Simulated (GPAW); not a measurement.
# Ag (Fm-3m) in GPAW: settings compared

One crystal, Ag, is run at these levels: M06-L+D3, LDA, mBEEF, PBE; tasks: equation of state, band structure.

Program: GPAW 26.7.0. These are calculated values, not measurements. Logs are shortened: lines on timing, memory, paths and dates and some standing lists are left out, and cuts for length are marked. The log counts tension as positive stress, the text compression.

## (1) The structure

It takes space group Fm-3m (No. 225, cubic). Conventional cell: a = 4.085 Å, b = 4.085 Å, c = 4.085 Å, α = 90.00°, β = 90.00°, γ = 90.00°. Ag (site symmetry m-3m) has 12 Ag at 2.89 Å as nearest neighbours.

## (2) Equation of state, M06-L+D3

Input file run.py:

```python
from ase.calculators.mixing import SumCalculator
from ase.eos import EquationOfState
from ase.io import Trajectory, read
from ase.units import GPa
from dftd3.ase import DFTD3
from gpaw import GPAW, PW

atoms = read('Ag.cif')

traj = Trajectory('eos.traj', 'w')
volumes, energies = [], []
for x in [0.94, 0.96, 0.98, 1.0, 1.02, 1.04, 1.06]:
    a = atoms.copy()
    a.set_cell(atoms.cell * x**(1 / 3), scale_atoms=True)
    calc = GPAW(mode=PW(600),
                xc='M06-L',
                kpts={'size': (11, 11, 11), 'gamma': True},
                occupations={'name': 'fermi-dirac', 'width': 0.05},
                nbands=18,
                convergence={'density': 1e-05, 'energy': 1e-05},
                maxiter=150,
                txt=f'eos-{x:.2f}.txt')
    a.calc = SumCalculator([calc, DFTD3(method='m06l', damping='d3zero')])
    energies.append(a.get_potential_energy())
    volumes.append(a.get_volume())
    p = -a.get_stress()[:3].mean() / GPa
    calc.write(f'eos-{x:.2f}.gpw')
    traj.write(a)
    print(f'{x:.2f} {volumes[-1]:10.4f} A^3 {energies[-1]:14.6f} eV {p:9.3f} GPa', flush=True)

v0, e0, B = EquationOfState(volumes, energies, eos='birchmurnaghan').fit()
print(f'V0 = {v0:.4f} A^3, E0 = {e0:.6f} eV, B0 = {B / GPa:.2f} GPa')
```

Input file Ag.cif:

```cif
data_Ag
_cell_length_a 2.88888475
_cell_length_b 2.88888475
_cell_length_c 2.88888475
_cell_angle_alpha 60.00000000
_cell_angle_beta 60.00000000
_cell_angle_gamma 60.00000000
_space_group_name_H-M_alt 'P1'
_space_group_name_Hall 'P 1'
_space_group_IT_number 1
loop_
_space_group_symop_operation_xyz
'x,y,z'
loop_
_atom_site_label
_atom_site_type_symbol
_atom_site_symmetry_multiplicity
_atom_site_Wyckoff_symbol
_atom_site_fract_x
_atom_site_fract_y
_atom_site_fract_z
_atom_site_occupancy
Ag1 Ag 1 a 0.0000000000 0.0000000000 0.0000000000 1
```

Potentials or basis: GPAW PAW data sets (gpaw-data 1.2.1), pw.

On the command line:

```console
OMP_NUM_THREADS=1 python run.py
```

Log:

```text
__  _  _
 | _ |_)|_||  |
 |__||  | ||/\| - 26.7.0

Input parameters:
  mode=PW(ecut=600.0),
  convergence={'density': 1e-05, 'energy': 1e-05},
  kpts=MonkhorstPack(size=(11, 11, 11), gamma=True),
  maxiter=150,
  nbands=18,
  occupations=Occupations(name='fermi-dirac', width=0.05),
  xc=XC(name='M06-L')

Diagonalizing LCAO Hamiltonian
Converting LCAO to pw mode

       Ag

Atoms  # Å, Bohr magnetons
|   | symbol |        x |        y |        z |    initial magnetic moments |
|---|--------|----------|----------|----------|-----------------------------|
| 0 |     Ag | 0.000000 | 0.000000 | 0.000000 | ( 0.0000,  0.0000,  0.0000) |

Unit cell  # Å
| periodic |        x |        y |        z |  lengths |    angles |
|----------|----------|----------|----------|----------|-----------|
|      yes | 2.829911 | 0.000000 | 0.000000 | 2.829911 | 60.000000 |
|      yes | 1.414956 | 2.450775 | 0.000000 | 2.829911 | 60.000000 |
|      yes | 1.414956 | 0.816925 | 2.310613 | 2.829911 | 60.000000 |

Number of symmetries: 48
Symmetry operations  # r_c * U_cc + t_c -> r_c
|    | kind |            matrix            |
|----|------|------------------------------|
|  0 |  σ   |  1, 0, 0,  1, 0,-1,  1,-1, 0 |
|  1 |  C2  |  1, 0, 0,  1,-1, 0,  1, 0,-1 |
|  2 |  E   |  1, 0, 0,  0, 1, 0,  0, 0, 1 |
|  3 |  σ   |  1, 0, 0,  0, 0, 1,  0, 1, 0 |
|  4 |  C4  |  1, 0,-1,  1, 0, 0,  1,-1, 0 |
|  5 |  S6  |  1, 0,-1,  1,-1, 0,  1, 0, 0 |
|  6 |  σ   |  1, 0,-1,  0, 1,-1,  0, 0,-1 |
|  7 |  C3  |  1, 0,-1,  0, 0,-1,  0, 1,-1 |
|  8 |  S6  |  1,-1, 0,  1, 0, 0,  1, 0,-1 |
|  9 |  C4  |  1,-1, 0,  1, 0,-1,  1, 0, 0 |
| 10 |  C3  |  1,-1, 0,  0,-1, 1,  0,-1, 0 |
| 11 |  σ   |  1,-1, 0,  0,-1, 0,  0,-1, 1 |
| 12 |  σ   |  0, 1, 0,  1, 0, 0,  0, 0, 1 |
| 13 |  C4  |  0, 1, 0,  0, 1,-1, -1, 1, 0 |
| 14 |  C3  |  0, 1, 0,  0, 0, 1,  1, 0, 0 |
| 15 |  S6  |  0, 1, 0, -1, 1, 0,  0, 1,-1 |
| 16 |  C2  |  0, 1,-1,  1, 0,-1,  0, 0,-1 |
| 17 |  σ   |  0, 1,-1,  0, 1, 0, -1, 1, 0 |
| 18 |  S4  |  0, 1,-1,  0, 0,-1,  1, 0,-1 |
| 19 |  C4  |  0, 1,-1, -1, 1, 0,  0, 1, 0 |
| 20 |  C3  |  0, 0, 1,  1, 0, 0,  0, 1, 0 |
| 21 |  σ   |  0, 0, 1,  0, 1, 0,  1, 0, 0 |
| 22 |  S6  |  0, 0, 1,  0,-1, 1, -1, 0, 1 |
| 23 |  C4  |  0, 0, 1, -1, 0, 1,  0,-1, 1 |
| 24 |  S4  |  0, 0,-1,  1, 0,-1,  0, 1,-1 |
| 25 |  C3  |  0, 0,-1,  0, 1,-1,  1, 0,-1 |
| 26 |  C2  |  0, 0,-1,  0,-1, 0, -1, 0, 0 |
| 27 |  S6  |  0, 0,-1, -1, 0, 0,  0,-1, 0 |
| 28 |  S4  |  0,-1, 1,  1,-1, 0,  0,-1, 0 |
| 29 |  C4  |  0,-1, 1,  0, 0, 1, -1, 0, 1 |
| 30 |  C2  |  0,-1, 1,  0,-1, 0,  1,-1, 0 |
| 31 |  σ   |  0,-1, 1, -1, 0, 1,  0, 0, 1 |
| 32 |  C3  |  0,-1, 0,  1,-1, 0,  0,-1, 1 |
| 33 |  S6  |  0,-1, 0,  0, 0,-1, -1, 0, 0 |
| 34 |  S4  |  0,-1, 0,  0,-1, 1,  1,-1, 0 |
| 35 |  C2  |  0,-1, 0, -1, 0, 0,  0, 0,-1 |
| 36 |  C2  | -1, 1, 0,  0, 1, 0,  0, 1,-1 |
| 37 |  S6  | -1, 1, 0,  0, 1,-1,  0, 1, 0 |
| 38 |  S4  | -1, 1, 0, -1, 0, 1, -1, 0, 0 |
| 39 |  C3  | -1, 1, 0, -1, 0, 0, -1, 0, 1 |
| 40 |  S6  | -1, 0, 1,  0, 0, 1,  0,-1, 1 |
| 41 |  C2  | -1, 0, 1,  0,-1, 1,  0, 0, 1 |
| 42 |  C3  | -1, 0, 1, -1, 1, 0, -1, 0, 0 |
| 43 |  S4  | -1, 0, 1, -1, 0, 0, -1, 1, 0 |
| 44 |  C2  | -1, 0, 0,  0, 0,-1,  0,-1, 0 |
| 45 |  i   | -1, 0, 0,  0,-1, 0,  0, 0,-1 |
| 46 |  σ   | -1, 0, 0, -1, 1, 0, -1, 0, 1 |
| 47 |  C2  | -1, 0, 0, -1, 0, 1, -1, 1, 0 |

BZ-sampling:
  Number of BZ points: 1331
  Number of IBZ points: 56

  Monkhorst-Pack size: [11, 11, 11]
  Monkhorst-Pack shift: [0, 0, 0]

K-points  # in reciprocal-cell coordinates
|     |                                coordinates |     weight |
|-----|--------------------------------------------|------------|
|   0 | (  0.00000000,   0.00000000,   0.00000000) | 0.00075131 |
|   1 | (  0.09090909,   0.09090909,   0.00000000) | 0.00450789 |
|   2 | (  0.09090909,   0.09090909,   0.09090909) | 0.00601052 |
|   3 | (  0.18181818,   0.09090909,   0.09090909) | 0.00901578 |
|   4 | (  0.18181818,   0.18181818,   0.00000000) | 0.00450789 |
|   5 | (  0.18181818,   0.18181818,   0.09090909) | 0.01803156 |
|   6 | (  0.18181818,   0.18181818,   0.18181818) | 0.00601052 |
|   7 | (  0.27272727,   0.18181818,   0.09090909) | 0.01803156 |
|   8 | (  0.27272727,   0.18181818,   0.18181818) | 0.01803156 |
|   9 | (  0.27272727,   0.27272727,   0.00000000) | 0.00450789 |
| ... |                                            |            |
|  55 | (  0.45454545,   0.45454545,   0.45454545) | 0.00601052 |

Plane wave coefficients: 543
Cutoff: 600.0 eV

Spin-components: 1 (collinear spins)
Bands:           18
Projectors:      6
Spin-degeneracy: 2
Datatype:        complex128

Parallelization:
  kpt:    1
  domain: 1
  band:   1

Density:
  Valence electrons: 17.0
  Components: 1
  Grid points: [16 16 16]
  Charge: 0.0  # |e|

Potential:
  Grid points: [16 16 16]

species:
  Ag:
    name:    Silver
    Z:       47.0
    valence: 17
    core:    30
    charge:  0.0  # [|e|]
    compensation charges:
      type: gauss
      rc: 0.40  # [Å]
      lmax: 2
    cutoffs:
      filter: 2.35  # [Å]
      core: 2.19  # [Å]
    projectors
    | kind |    occ | energy [eV] | rcut [Å] |
    |------|--------|-------------|----------|
    |   5s |  1.000 |      -4.401 |    1.286 |
    |   4p |  6.000 |     -58.577 |    1.328 |
    |   5p |  0.000 |      -0.738 |    1.328 |
    |   4d | 10.000 |      -7.446 |    1.180 |
    |    s |        |      22.811 |    1.286 |
    |    d |        |      19.766 |    1.180 |

    Using partial waves for Ag as LCAO basis

Reference energy: -144597.826354  # eV

eigensolver:
  PPCG
  Converge bands: occupied
  niter=2

density mixing:
  MSR1-Mixer
  Pratt-step length: 0.05
  Maximum mixing coefficient: 0.75
  Old densities: 10
  SVD Regularization: 0.005
  Good broyden scale: 1.0
  Trust region scale: 1.0
  Backstep threshold: 4.0
  History deletion threshold: 6.0
  Fourier metric: weight=20.0, sigma=0.015

occupation numbers:
  Fermi-Dirac:
    width: 0.0500  # eV

poisson solver:
  ecut: 4800.0  # eV

xc functional:
  name: M06-L with 2 nearest neighbor stencil

convergence criteria:
- Maximum integral of absolute [dens]ity change: 1e-05 electrons / valence electron
- Maximum [total energy] change in last 3 cyles: 1e-05 eV / valence electron
- Maximum integral of absolute [eigenst]ate change: 4e-08 eV^2 / valence electron
maximum number of iterations: 150

SCF iterations
|iter     | |      energy | eigst |  dens |
|---------|-|-------------|-------|-------|
|iter:   1| | -149.660086 | +2.64 |       |
|iter:   2| |  -11.720891 | +1.08 | -1.18 |
|iter:   3| |  -12.231689 | -1.06 | -1.59 |
|iter:   4| |  -12.267769 | -2.58 | -1.49 |
|iter:   5| |  -12.263700 | -4.24 | -1.83 |
|iter:   6| |  -12.257807 | -2.90 | -1.84 |
|iter:   7| |  -12.246064 | -3.08 | -2.06 |
|iter:   8| |  -12.250593 | -4.46 | -2.31 |
|iter:   9| |  -12.267459 | -3.27 | -2.41 |
|iter:  10| |  -12.274970 | -4.02 | -2.48 |
|iter:  11| |  -12.281962 | -4.12 | -2.55 |
|iter:  12| |  -12.285817 | -3.18 | -2.61 |
|iter:  13| |  -12.289811 | -2.77 | -3.01 |
|iter:  14| |  -12.289150 | -4.22 | -3.13 |
|iter:  15| |  -12.289139 | -5.15 | -3.47 |
|iter:  16| |  -12.289138c| -6.75 | -4.22 |
|iter:  17| |  -12.289138c| -7.47c| -4.72 |
|iter:  18| |  -12.289138c| -7.76c| -5.13c|

Converged in 18 steps
Energy contributions relative to reference atoms: (reference = -144597.826354)

Energy contributions:
  Kinetic:          27.065373
  Coulomb:         -25.975721
  Zero:              0.398517
  External:          0.000000
  Xc:              -13.776937
  Entropy:          -0.000740
  Spinorbit:         0.000000
  ----------------------------
  Free energy:     -12.289508
  Extrapolated:    -12.289138

dipole moment: (-17.486461, -10.095813, -7.138818)  # |e|*Ang

Fermi level: 9.435
Eigenvalues  # (at kpt = [0.000, 0.000, 0.000])
| band index |      eig [eV] | occ [0-2] |
|------------|---------------|-----------|
|          0 |       -48.491 |     2.000 |
|          1 |       -48.491 |     2.000 |
|          2 |       -48.491 |     2.000 |
|          3 |         1.055 |     2.000 |
|          4 |         3.944 |     2.000 |
|          5 |         3.944 |     2.000 |
[... 10 lines left out ...]
|         16 |        35.805 |     0.000 |
|         17 |        42.212 |     0.000 |

No gap
No difference between direct/indirect transitions

Stress tensor  # eV/Ang^3
|         x |         y |         z |
|-----------|-----------|-----------|
| -0.087866 |  0.000000 |  0.000000 |
|  0.000000 | -0.087866 |  0.000000 |
|  0.000000 | -0.000000 | -0.087866 |

# Writing to eos-0.94.gpw (mode='')
```

eos-0.96.txt:

```text
SCF iterations
|iter     | |      energy | eigst |  dens |
|---------|-|-------------|-------|-------|
|iter:   1| | -145.393821 | +2.62 |       |
|iter:   2| |  -11.747657 | +1.08 | -1.18 |
|iter:   3| |  -12.267862 | -1.06 | -1.60 |
|iter:   4| |  -12.289536 | -2.85 | -1.50 |
|iter:   5| |  -12.295823 | -3.49 | -1.73 |
[... 39 lines left out ...]
|          3 |         0.921 |     2.000 |
|          4 |         3.725 |     2.000 |
|          5 |         3.725 |     2.000 |
[... 10 lines left out ...]
|         16 |        35.140 |     0.000 |
|         17 |        41.309 |     0.000 |

No gap
No difference between direct/indirect transitions

Stress tensor  # eV/Ang^3
|         x |         y |         z |
|-----------|-----------|-----------|
| -0.068294 |  0.000000 |  0.000000 |
|  0.000000 | -0.068294 | -0.000000 |
|  0.000000 |  0.000000 | -0.068294 |

# Writing to eos-0.96.gpw (mode='')
```

Wall time 5.4 min (1 thread of Intel Xeon 6975P-C (Granite Rapids), shared host); peak memory 0.65 GiB.

Results:

- Equilibrium volume: 17.88 Å³/atom (rough: see the caveat)
- Bulk modulus: 92 GPa (rough)

Energy against volume, from the lowest point:
```csv
volume (Å³/atom),energy (meV/atom)
16.025,68.67
16.366,43.73
16.707,25.07
17.048,11.93
17.389,3.79
17.730,0.00
18.071,0.17
```

Caveat: the PAW data sets were made with another functional, which shifts forces and pressure a little.

## (3) Equation of state, LDA

Input file run.py:

```python
from ase.eos import EquationOfState
from ase.io import Trajectory, read
from ase.units import GPa
from gpaw import GPAW, PW, setup_paths

setup_paths.insert(0, '.')

atoms = read('Ag.xyz')

traj = Trajectory('eos.traj', 'w')
volumes, energies = [], []
for x in [0.94, 0.96, 0.98, 1.0, 1.02, 1.04, 1.06]:
    a = atoms.copy()
    a.set_cell(atoms.cell * x**(1 / 3), scale_atoms=True)
    calc = GPAW(mode=PW(600),
                xc='LDA',
                kpts={'size': (11, 11, 11), 'gamma': True},
                occupations={'name': 'fermi-dirac', 'width': 0.05},
                setups={'Ag': 'jth'},
                nbands=-10,
                convergence={'density': 1e-05, 'energy': 1e-05},
                maxiter=150,
                txt=f'eos-{x:.2f}.txt')
    a.calc = calc
    energies.append(a.get_potential_energy(force_consistent=True))
    volumes.append(a.get_volume())
    p = -a.get_stress()[:3].mean() / GPa
    calc.write(f'eos-{x:.2f}.gpw')
    traj.write(a)
    print(f'{x:.2f} {volumes[-1]:10.4f} A^3 {energies[-1]:14.6f} eV {p:9.3f} GPa', flush=True)

v0, e0, B = EquationOfState(volumes, energies, eos='birchmurnaghan').fit()
print(f'V0 = {v0:.4f} A^3, E0 = {e0:.6f} eV, B0 = {B / GPa:.2f} GPa')
```

Input file Ag.xyz:

```xyz
1
Lattice="0.0000000000 2.0427500000 2.0427500000 2.0427500000 0.0000000000 2.0427500000 2.0427500000 2.0427500000 0.0000000000" Properties=species:S:1:pos:R:3 pbc="T T T"
Ag     0.0000000000      0.0000000000      0.0000000000
```

Potentials or basis: JTH PAW 2.0, LDA, pw.

On the command line:

```console
OMP_NUM_THREADS=1 python run.py
```

Log:

```text
__  _  _
 | _ |_)|_||  |
 |__||  | ||/\| - 26.7.0

Input parameters:
  mode=PW(ecut=600.0),
  convergence={'density': 1e-05, 'energy': 1e-05},
  kpts=MonkhorstPack(size=(11, 11, 11), gamma=True),
  maxiter=150,
  nbands=-10,
  occupations=Occupations(name='fermi-dirac', width=0.05),
  setups={'Ag': 'jth'},
  xc=XC(name='LDA')

Diagonalizing LCAO Hamiltonian
Converting LCAO to pw mode

       Ag

Atoms  # Å, Bohr magnetons
|   | symbol |        x |        y |        z |    initial magnetic moments |
|---|--------|----------|----------|----------|-----------------------------|
| 0 |     Ag | 0.000000 | 0.000000 | 0.000000 | ( 0.0000,  0.0000,  0.0000) |

Unit cell  # Å
| periodic |        x |        y |        z |  lengths |    angles |
|----------|----------|----------|----------|----------|-----------|
|      yes | 0.000000 | 2.001050 | 2.001050 | 2.829911 | 60.000000 |
|      yes | 2.001050 | 0.000000 | 2.001050 | 2.829911 | 60.000000 |
|      yes | 2.001050 | 2.001050 | 0.000000 | 2.829911 | 60.000000 |

Number of symmetries: 48
Symmetry operations  # r_c * U_cc + t_c -> r_c
|    | kind |            matrix            |
|----|------|------------------------------|
|  0 |  σ   |  1, 0, 0,  1, 0,-1,  1,-1, 0 |
|  1 |  C2  |  1, 0, 0,  1,-1, 0,  1, 0,-1 |
|  2 |  E   |  1, 0, 0,  0, 1, 0,  0, 0, 1 |
|  3 |  σ   |  1, 0, 0,  0, 0, 1,  0, 1, 0 |
|  4 |  C4  |  1, 0,-1,  1, 0, 0,  1,-1, 0 |
|  5 |  S6  |  1, 0,-1,  1,-1, 0,  1, 0, 0 |
|  6 |  σ   |  1, 0,-1,  0, 1,-1,  0, 0,-1 |
|  7 |  C3  |  1, 0,-1,  0, 0,-1,  0, 1,-1 |
|  8 |  S6  |  1,-1, 0,  1, 0, 0,  1, 0,-1 |
|  9 |  C4  |  1,-1, 0,  1, 0,-1,  1, 0, 0 |
| 10 |  C3  |  1,-1, 0,  0,-1, 1,  0,-1, 0 |
| 11 |  σ   |  1,-1, 0,  0,-1, 0,  0,-1, 1 |
| 12 |  σ   |  0, 1, 0,  1, 0, 0,  0, 0, 1 |
| 13 |  C4  |  0, 1, 0,  0, 1,-1, -1, 1, 0 |
| 14 |  C3  |  0, 1, 0,  0, 0, 1,  1, 0, 0 |
| 15 |  S6  |  0, 1, 0, -1, 1, 0,  0, 1,-1 |
| 16 |  C2  |  0, 1,-1,  1, 0,-1,  0, 0,-1 |
| 17 |  σ   |  0, 1,-1,  0, 1, 0, -1, 1, 0 |
| 18 |  S4  |  0, 1,-1,  0, 0,-1,  1, 0,-1 |
| 19 |  C4  |  0, 1,-1, -1, 1, 0,  0, 1, 0 |
| 20 |  C3  |  0, 0, 1,  1, 0, 0,  0, 1, 0 |
| 21 |  σ   |  0, 0, 1,  0, 1, 0,  1, 0, 0 |
| 22 |  S6  |  0, 0, 1,  0,-1, 1, -1, 0, 1 |
| 23 |  C4  |  0, 0, 1, -1, 0, 1,  0,-1, 1 |
| 24 |  S4  |  0, 0,-1,  1, 0,-1,  0, 1,-1 |
| 25 |  C3  |  0, 0,-1,  0, 1,-1,  1, 0,-1 |
| 26 |  C2  |  0, 0,-1,  0,-1, 0, -1, 0, 0 |
| 27 |  S6  |  0, 0,-1, -1, 0, 0,  0,-1, 0 |
| 28 |  S4  |  0,-1, 1,  1,-1, 0,  0,-1, 0 |
| 29 |  C4  |  0,-1, 1,  0, 0, 1, -1, 0, 1 |
| 30 |  C2  |  0,-1, 1,  0,-1, 0,  1,-1, 0 |
| 31 |  σ   |  0,-1, 1, -1, 0, 1,  0, 0, 1 |
| 32 |  C3  |  0,-1, 0,  1,-1, 0,  0,-1, 1 |
| 33 |  S6  |  0,-1, 0,  0, 0,-1, -1, 0, 0 |
| 34 |  S4  |  0,-1, 0,  0,-1, 1,  1,-1, 0 |
[... 77 lines left out ...]
    |   5s |  1.000 |      -4.713 |    1.331 |
    |    s |        |      47.620 |    1.331 |
    |   5p |  0.000 |      -0.843 |    1.331 |
    |    p |        |      40.817 |    1.331 |
    |   4d | 10.000 |      -7.662 |    1.113 |
    |    d |        |       0.000 |    1.113 |

    Using partial waves for Ag as LCAO basis

Reference energy: -144523.329648  # eV

eigensolver:
  PPCG
  Converge bands: occupied
  niter=2

density mixing:
  MSR1-Mixer
  Pratt-step length: 0.05
  Maximum mixing coefficient: 0.75
  Old densities: 10
  SVD Regularization: 0.005
  Good broyden scale: 1.0
  Trust region scale: 1.0
  Backstep threshold: 4.0
  History deletion threshold: 6.0
  Fourier metric: weight=20.0, sigma=0.015

occupation numbers:
  Fermi-Dirac:
    width: 0.0500  # eV

poisson solver:
  ecut: 4800.0  # eV

xc functional:
  name: None

convergence criteria:
- Maximum integral of absolute [dens]ity change: 1e-05 electrons / valence electron
- Maximum [total energy] change in last 3 cyles: 1e-05 eV / valence electron
- Maximum integral of absolute [eigenst]ate change: 4e-08 eV^2 / valence electron
maximum number of iterations: 150

SCF iterations
|iter     | |      energy | eigst |  dens |
|---------|-|-------------|-------|-------|
|iter:   1| |   -4.143732 | -1.46 |       |
|iter:   2| |   -4.053847 | -3.87 | -1.07 |
|iter:   3| |   -3.763467 | -2.37 | -1.13 |
|iter:   4| |   -3.758865 | -5.73 | -2.07 |
|iter:   5| |   -3.757473 | -6.46 | -2.38 |
|iter:   6| |   -3.757473 | -7.73c| -4.08 |
|iter:   7| |   -3.757473c| -7.81c| -4.44 |
|iter:   8| |   -3.757473c| -9.34c| -5.94c|

Converged in 8 steps
Energy contributions relative to reference atoms: (reference = -144523.329648)

Energy contributions:
  Kinetic:          -9.311372
  Coulomb:           8.413173
  Zero:              0.085506
  External:          0.000000
  Xc:               -2.943765
  Entropy:          -0.002028
  Spinorbit:         0.000000
  ----------------------------
  Free energy:      -3.758486
  Extrapolated:     -3.757473

dipole moment: (-34.202863, -34.202863, -34.202863)  # |e|*Ang

Fermi level: 6.284
Eigenvalues  # (at kpt = [0.000, 0.000, 0.000])
| band index |      eig [eV] | occ [0-2] |
|------------|---------------|-----------|
|          0 |        -2.222 |     2.000 |
|          1 |         1.100 |     2.000 |
|          2 |         1.100 |     2.000 |
|          3 |         1.100 |     2.000 |
|          4 |         2.273 |     2.000 |
|          5 |         2.273 |     2.000 |
|          6 |        23.025 |     0.000 |
|          7 |        26.726 |     0.000 |
|          8 |        26.726 |     0.000 |
|          9 |        26.726 |     0.000 |
|         10 |        31.352 |     0.000 |
|         11 |        32.670 |     0.000 |
|         12 |        32.670 |     0.000 |
|         13 |        32.670 |     0.000 |
|         14 |        37.352 |     0.000 |

No gap
No difference between direct/indirect transitions

Stress tensor  # eV/Ang^3
|        x |         y |         z |
|----------|-----------|-----------|
| 0.003590 |  0.000000 |  0.000000 |
| 0.000000 |  0.003590 | -0.000000 |
| 0.000000 | -0.000000 |  0.003590 |

# Writing to eos-0.94.gpw (mode='')
```

stdout:

```text
0.94    16.0252 A^3      -3.758486 eV    -0.575 GPa
0.96    16.3662 A^3      -3.754874 eV    -3.310 GPa
0.98    16.7071 A^3      -3.746538 eV    -5.697 GPa
1.00    17.0481 A^3      -3.732743 eV    -7.738 GPa
1.02    17.3890 A^3      -3.714743 eV    -9.472 GPa
1.04    17.7300 A^3      -3.693572 eV   -10.955 GPa
1.06    18.0710 A^3      -3.669245 eV   -12.205 GPa
<dir> UserWarning: The minimum volume of your fit is not in your volumes.  You may not have a minimum in your dataset!
  warnings.warn(
V0 = 16.0156 A^3, E0 = -3.758404 eV, B0 = 143.06 GPa
```

Run time: 33 s. Hardware: 1 thread of Intel Xeon 6975P-C (Granite Rapids), shared host; peak memory 0.2 GiB.

Results:

```
Equilibrium volume : 16.02 Å³/atom (rough: see the caveat)
Bulk modulus       : 143 GPa (rough)
```

Energy against volume, from the lowest point:
| volume (Å³/atom) | energy (meV/atom) |
| --- | --- |
| 16.025 | 0.00 |
| 16.366 | 3.61 |
| 16.707 | 11.95 |
| 17.048 | 25.74 |
| 17.389 | 43.74 |
| 17.730 | 64.91 |
| 18.071 | 89.24 |

Caveat: the minimum lies near or beyond the end of the volumes run; the program truncates these outside data sets.

[end of part 1 of 2]
